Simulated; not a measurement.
Geometry optimisation: input, command and trajectory.

```yaml
crystal:
  lattice:
    - [2.9785592401, 0.0, 0.0]
    - [-1.4892796201, 2.5795079686, 0.0]
    - [0.0, 0.0, 4.5792495831]
  atoms:
    - { symbol: Ni, position: [0.33333333, 0.66666667, 0.007101], spin: 0.88 }
    - { symbol: H, position: [0.66666667, 0.33333333, 0.443563] }
    - { symbol: O, position: [0.0, 0.0, 0.790532] }
    - { symbol: O, position: [0.66666667, 0.33333333, 0.228834] }
basis:
  ecutwfc: 420
kpoints:
  mp_grid: { grid: [6, 6, 4] }
hamiltonian:
  xc: pbe
scf:
  occupations: { method: gaussian, width: 0.1 }
  lower_state_search: "off"
output:
  forces: true
  stress: true
  eigenvalues: true
  populations: true
magnetization:
  spin_polarized: true
relax:
  adjacent_minimum: "off"
  f_tol: 0.04
  max_steps: 70
  cell: { stress_tol: 0.4 }
```

```bash
dft run input.yaml --threads 1 --pin off --max-ram 2560MiB --backend cpu --events-out ev --progress --plain --runs-dir out
```

Computed with DFT PBE, scalar-relativistic, plane waves, PAW.

Of 6 frames 6 are shown, positions in Å and forces in eV/Å; the SCF threshold varies from step to step. Steps run on the plane waves of an earlier cell, with a Pulay correction in the pressure. The basis is chosen afresh for the last frame, the zero of the energies, and at times for earlier ones too; energy and pressure can step there, also at an unchanged geometry. Where two frames share a geometry here, they differ by under 2 meV/atom and 0.3 GPa.

```xyz
4
Lattice="2.9786 0.0000 0.0000 -1.4893 2.5795 0.0000 0.0000 0.0000 4.5793" Properties=species:S:1:pos:R:3:forces:R:3 pbc="T T T" step=1 free_energy_over_end_meV_per_atom=10.03 pressure_GPa=-5.26
Ni    0.0000    1.7197    0.0325    0.0000    0.0000   -0.4769
H     1.4893    0.8598    2.0312    0.0000    0.0000    0.0997
O     0.0000    0.0000    3.6200    0.0000    0.0000    0.8740
O     1.4893    0.8598    1.0479    0.0000    0.0000   -0.4967
4
Lattice="2.9763 0.0000 0.0000 -1.4881 2.5775 0.0000 0.0000 0.0000 4.5881" Properties=species:S:1:pos:R:3:forces:R:3 pbc="T T T" step=2 free_energy_over_end_meV_per_atom=2.83 pressure_GPa=-3.14
Ni    0.0000    1.7183    0.0309    0.0000    0.0000   -0.3193
H     1.4881    0.8592    2.0176    0.0000    0.0000    0.0144
O     0.0000    0.0000    3.6636    0.0000    0.0000    0.4296
O     1.4881    0.8592    1.0326    0.0000    0.0000   -0.1248
4
Lattice="2.9561 0.0000 0.0000 -1.4781 2.5601 0.0000 0.0000 0.0000 4.5558" Properties=species:S:1:pos:R:3:forces:R:3 pbc="T T T" step=3 free_energy_over_end_meV_per_atom=-0.76 pressure_GPa=0.52
Ni    0.0000    1.7067    0.0180    0.0000    0.0000    0.0016
H     1.4781    0.8534    2.0076    0.0000    0.0000   -0.0168
O     0.0000    0.0000    3.6492    0.0000    0.0000   -0.0344
O     1.4781    0.8534    1.0223    0.0000    0.0000    0.0495
4
Lattice="2.9579 0.0000 0.0000 -1.4789 2.5616 0.0000 0.0000 0.0000 4.5845" Properties=species:S:1:pos:R:3:forces:R:3 pbc="T T T" step=4 free_energy_over_end_meV_per_atom=-0.51 pressure_GPa=0.03
Ni    0.0000    1.7077    0.0211    0.0000    0.0000   -0.0282
H     1.4789    0.8539    2.0120    0.0000    0.0000   -0.0099
O     0.0000    0.0000    3.6794    0.0000    0.0000   -0.0035
O     1.4789    0.8539    1.0268    0.0000    0.0000    0.0416
4
Lattice="2.9577 0.0000 0.0000 -1.4788 2.5614 0.0000 0.0000 0.0000 4.5828" Properties=species:S:1:pos:R:3:forces:R:3 pbc="T T T" step=5 free_energy_over_end_meV_per_atom=-0.54 pressure_GPa=-0.04
Ni    0.0000    1.7076    0.0199    0.0000    0.0000   -0.0075
H     1.4788    0.8538    2.0128    0.0000    0.0000   -0.0062
O     0.0000    0.0000    3.6762    0.0000    0.0000    0.0046
O     1.4788    0.8538    1.0278    0.0000    0.0000    0.0091
4
Lattice="2.9577 0.0000 0.0000 -1.4788 2.5614 0.0000 0.0000 0.0000 4.5828" Properties=species:S:1:pos:R:3:forces:R:3 pbc="T T T" step=6 free_energy_over_end_meV_per_atom=0.00 pressure_GPa=-0.14
Ni    0.0000    1.7076    0.0199    0.0000    0.0000   -0.0075
H     1.4788    0.8538    2.0128    0.0000    0.0000   -0.0057
O     0.0000    0.0000    3.6762    0.0000    0.0000    0.0045
O     1.4788    0.8538    1.0278    0.0000    0.0000    0.0087
```

It took 29 s on 1 thread of Arm Neoverse V1 (shared host), peak memory 0.32 GiB.

The k mesh is coarse. The cell holds one magnetic atom, so it can only be ferromagnetic; an antiferromagnetic order may lie lower.